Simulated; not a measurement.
A run of the program:

The input input.yaml:

```yaml
crystal:
  lattice:
    - [2.8837, 0.0, 0.0]
    - [0.0, 4.1062, 0.0]
    - [-0.6445746915, 0.0, 4.6226773873]
  atoms:
    - { symbol: Ni, position: [0.0387, 0.75, 0.1748], spin: 1.0 }
    - { symbol: Ni, position: [0.9613, 0.25, 0.8252], spin: 1.0 }
    - { symbol: Ti, position: [0.5887, 0.25, 0.2816], spin: 1.0 }
    - { symbol: Ti, position: [0.4113, 0.75, 0.7184], spin: 1.0 }
hamiltonian:
  xc: pbesol
  pseudopotentials: { kind: paw }
magnetization:
  spin_polarized: true
  initial_magnetization: 4.0
  spin_locking: { lock_magnetization: hard }
kpoints:
  mp_grid: { grid: [8, 6, 5] }
scf:
  occupations: { method: fermi_dirac, width: 0.05 }
  lower_state_search: "off"
output:
  forces: true
  stress: true
  eigenvalues: true
```

Potentials or basis: built-in PAW.

Launch:

```bash
$ dft run input.yaml --threads 2 --pin off --max-ram 5632MiB --backend cpu --events-out ev --progress --plain --runs-dir out
```

Hardware: 2 threads of Intel(R) Xeon(R) Processor @ 2.50GHz (Skylake/Cascade Lake), with other jobs on the host.

Question: How long does it take, and how much memory?

Answer: It took 35 s on 2 threads of Intel(R) Xeon(R) Processor @ 2.50GHz (Skylake/Cascade Lake) (shared host), peak memory 0.56 GiB. Counts: scf iterations 13, plane waves 1059, k points 84, bands 39.
